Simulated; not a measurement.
**Band structure of NiO2**

```xyz
3
Lattice="2.7988 0.0000 0.0000 -1.3994 2.4238 0.0000 0.0000 0.0000 4.6183" Properties=species:S:1:pos:R:3 pbc="T T T"
Ni    0.0000    0.0000    2.3091
O     1.3994    0.8079    3.2607
O     0.0000    1.6159    1.3576
```

Atom numbers follow the list: Ni1, O2, O3.

Structure from Materials Project entry mp-510753 (possibly hypothetical), not relaxed further.

These are results of DFT, PBE, all-electron LAPW, scalar-relativistic, not measurements.

The runs use a Γ-centred 11×11×6 k mesh, Fermi–Dirac smearing of 0.02 eV, basis error target 1 meV/atom, no spin polarisation.

Points in fractions of the reciprocal vectors of this cell: Γ (0, 0, 0), M (0.5, 0, 0), K (0.333, 0.333, 0), A (0, 0, 0.5), L (0.5, 0, 0.5), H (0.333, 0.333, 0.5). The path joins them by straight lines in the order Γ–M–K–Γ–A–L–H–A–L; legs that retrace an earlier one aren't tabulated. Energies are in eV from the top of the valence band.

List the levels at A between -8 and 6 eV.

-5.41 (×2), -5.09, -2.12 (×2), -2.01, -1.09 (×2), -0.12, 2.27 (×2).

List the levels at H between -8 and 6 eV.

-5.62 (×2), -4.92, -3.35 (×2), -2.96, -1.80, -0.84 (×2), 1.65 (×2).

List the levels at K between -8 and 6 eV.

-5.49 (×2), -5.10, -3.44 (×2), -2.69, -1.81, -0.73 (×2), 1.37 (×2).

What is the band gap?

0.96 eV.

Kohn–Sham gaps of semilocal functionals usually fall short of measured ones.

Timing: the run behind this (3 atoms in its input) took 49 s of wall time on one thread (processor not recorded). The command was `dft run input.yaml --threads 1 --pin off --max-ram 4096MiB --backend cpu --events-out ev --progress --plain --runs-dir out`. The program was a development build.
